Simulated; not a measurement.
Relaxing GaCl₂

The calculation used an electronic-structure code, DFT PBE, scalar-relativistic, plane waves, PAW. Cutoff 420 eV, Γ-centred k mesh, Gaussian smearing, no spin polarisation in the final step.

The start is a database structure of GaCl₂, space group Pnna (No. 52).

```
CELL_PARAMETERS angstrom
7.21086 0.00000 0.00000
0.00000 9.58323 0.00000
0.00000 0.00000 9.57714
ATOMIC_POSITIONS crystal
Ga 0.25000 0.00000 0.18210
Ga 0.75000 0.50000 0.68210
Ga 0.15765 0.75000 0.75000
Ga 0.84235 0.25000 0.25000
Ga 0.75000 0.00000 0.81790
Ga 0.34235 0.25000 0.75000
Ga 0.25000 0.50000 0.31790
Ga 0.65765 0.75000 0.25000
Cl 0.67014 0.32019 0.55417
Cl 0.50632 0.54141 0.81189
Cl 0.32986 0.67981 0.44583
Cl 0.67014 0.17981 0.94583
Cl 0.99368 0.04141 0.68811
Cl 0.32986 0.82019 0.05417
Cl 0.17014 0.32019 0.44583
Cl 0.00632 0.54141 0.18811
Cl 0.82986 0.67981 0.55417
Cl 0.99368 0.45859 0.81189
Cl 0.50632 0.95859 0.68811
Cl 0.17014 0.17981 0.05417
Cl 0.82986 0.82019 0.94583
Cl 0.00632 0.95859 0.31189
Cl 0.49368 0.45859 0.18811
Cl 0.49368 0.04141 0.31189
```

Steps on the 4×4×4 mesh (24 atoms). 7 of 10 steps are shown, and the free energy counts from the last. Trial steps that were taken back and renewals of the plane-wave basis can be among the rows.

| step | ΔF (meV/atom) | V (Å³/atom) | P (GPa) | largest force component (eV/Å) |
| --- | --- | --- | --- | --- |
| 1 | 9.8 | 27.58 | 1.53 | 0.203 |
| 2 | 3.5 | 29.18 | 0.45 | 0.091 |
| 3 | 2.4 | 29.79 | -0.05 | 0.047 |
| 4 | 2.0 | 30.06 | -0.07 | 0.049 |
| 5 | 1.1 | 30.85 | -0.06 | 0.041 |
| 6 | 0.7 | 31.47 | 0.10 | 0.029 |
| 10 | 0.0 | 31.67 | 0.01 | 0.003 |

A final relaxation ran on a 4×4×4 mesh. The relaxed crystal, Pnna (No. 52):

Space group Pnna (No. 52). a = 7.416 Å, b = 10.110 Å, c = 10.137 Å, α = 90.00°, β = 90.00°, γ = 90.00°
```
atom site symmetry x y z
  Ga    4c       ..2  0.2500  0.0000  0.1890
  Ga    4d       2..  0.1164  0.7500  0.7500
  Cl    8e         1  0.6829  0.3247  0.5672
  Cl    8e         1  0.5074  0.5302  0.8114
```

```json
{"Volume per atom": "31.7 Å³", "Density": "2.5 g/cm³", "Energy over the elements": "-1.069 eV/atom", "Gap on the 4×4×4 mesh": "4.03 eV"}
```

Energies over the elements count from the elements' standard structures at the same level (Cl₂ as a molecule), with no empirical corrections.

The final run used a 4×4×4 mesh on its 24-atom cell and 0.02 eV smearing. No dispersion correction is applied, so the spacing between layers, chains or molecules is poorly fixed, and with it the volume and density.

A structure relaxed within its symmetry needn't be a true minimum.

Cost: 3 runs of about 51 core-minutes in all, on Arm Neoverse V1 (shared hosts).